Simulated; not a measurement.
Bulk crystal (CaF$_{2}$) after relaxation:

```xyz
3
Lattice="0.0000 2.7552 2.7552 2.7552 0.0000 2.7552 2.7552 2.7552 0.0000" Properties=species:S:1:pos:R:3 pbc="T T T"
Ca    0.0000    0.0000    0.0000
F     1.3776    1.3776    1.3776
F     4.1328    4.1328    4.1328
```

Miller indices refer to the conventional cell of Fm-3m (No. 225), a = 5.510 Å, b = 5.510 Å, c = 5.510 Å, α = 90.00°, β = 90.00°, γ = 90.00°. The bulk's gap is 7.14 eV.

Consider the (111) slab of 12 planes, 11.1 Å thick with 15 Å of vacuum as cut; outer planes F (top) and F (bottom), all atoms relaxed.

All numbers below come from an electronic-structure code, DFT PBE, scalar-relativistic, plane waves, PAW. Plane waves to 420 eV, a k mesh through Γ of 9×9×1 on the computed 12-atom cell and Gaussian smearing (0.05 eV); no spin polarisation. The cell repeats along c with a dipole correction in the vacuum.

Task: Predict the surface energy (mean of both faces).

Result: 0.37 J/m².

Task: Predict the gap of the slab on the mesh.

Result: 6.66 eV.

Task: Predict the bulk valence band top under the vacuum level.

Result: 8.17 eV.

Task: Estimate the bulk conduction band bottom under the vacuum level.

Result: 1.03 eV.

Task: The top two planes lie 0.795 Å apart in the bulk. How does relaxation change this?

Result: The spacing becomes 0.813 Å (+2.3 %).

An odd mesh misses points on the zone edge, so a gap read on it can be too wide.

Wall-clock times, where recorded: PBE cell relaxation (3 atoms), 2.6 s on 4 threads; PBE single point (2 runs, 3 to 12 atoms), 3.7 to 20 s each on one thread; PBE relaxation (12 atoms), 57 s on one thread. They ran on various AMD EPYC, Arm Neoverse and Intel Xeon processors. Each time covers all that its run computed. The hosts were shared with other jobs. The program was a development build.
